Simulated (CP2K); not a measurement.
Crystal: SiO2.

```
Si O
1.0
     4.91656    0.00000    0.00000
    -2.45828    4.25786    0.00000
     0.00000    0.00000    5.43163
Si O
3 6
Direct
  0.46880 0.00000 0.66667
  0.53120 0.53120 0.00000
  0.00000 0.46880 0.33333
  0.73144 0.14454 0.45218
  0.85546 0.58690 0.11885
  0.41310 0.26856 0.78551
  0.26856 0.41310 0.21449
  0.58690 0.85546 0.88115
  0.14454 0.73144 0.54782
```

The cell comes from a database or a generator and needn't be the stable form of this composition.

Base run:

* Program: CP2K 2026.2
* Functional: optB88-vdW
* Potentials or basis: POTENTIAL_UZH Si GTH-PBE-q4, O GTH-PBE-q6; DZVP-MOLOPT-PBE-GTH basis
* Density cutoff: 11565 eV
* k mesh: 5 × 5 × 4
* Occupations: fermi-dirac, width 0.05 eV
* Spin: no spin polarisation

Its results: band gap on the k mesh 6.56 eV, indirect (least direct gap 6.87 eV); pressure 3.7 GPa; largest force 0.366 eV/Å.

Task: After a change of settings the same cell gave: band gap on the k mesh 7.04 eV, indirect (least direct gap 7.35 eV); pressure 0.7 GPa; largest force 0.310 eV/Å. Which change was it?
A. functional from optB88-vdW to PBEsol
B. functional from optB88-vdW to LDA
C. functional from optB88-vdW to PBE
D. functional from optB88-vdW to SCAN

Result: D.

Caveats: the potentials were made for another functional, which shifts forces and pressure; an odd mesh through Γ misses points on the zone boundary, where band edges often lie; the basis of atomic orbitals isn't converged, which shifts pressures, moduli and gaps.

Not every run made on this cell is shown here.

Timing: 7 timed runs behind this (inputs of 9 atoms) took 1.7 to 4.8 min of wall time each (median 2 min), on one thread of Intel Xeon 6975P-C (Granite Rapids). Among them: LDA single point, 1.7 min; PBEsol single point, 1.9 min; PBE single point, 1.9 min; optB88-vdW single point, 2.1 min; SCAN single point, 4.8 min. Launch command: `OMP_NUM_THREADS=1 cp2k.psmp -i sio2_scf.inp -o sio2_scf.out`. Each time covers all that its run computed. The hosts were shared, so the times are rough.
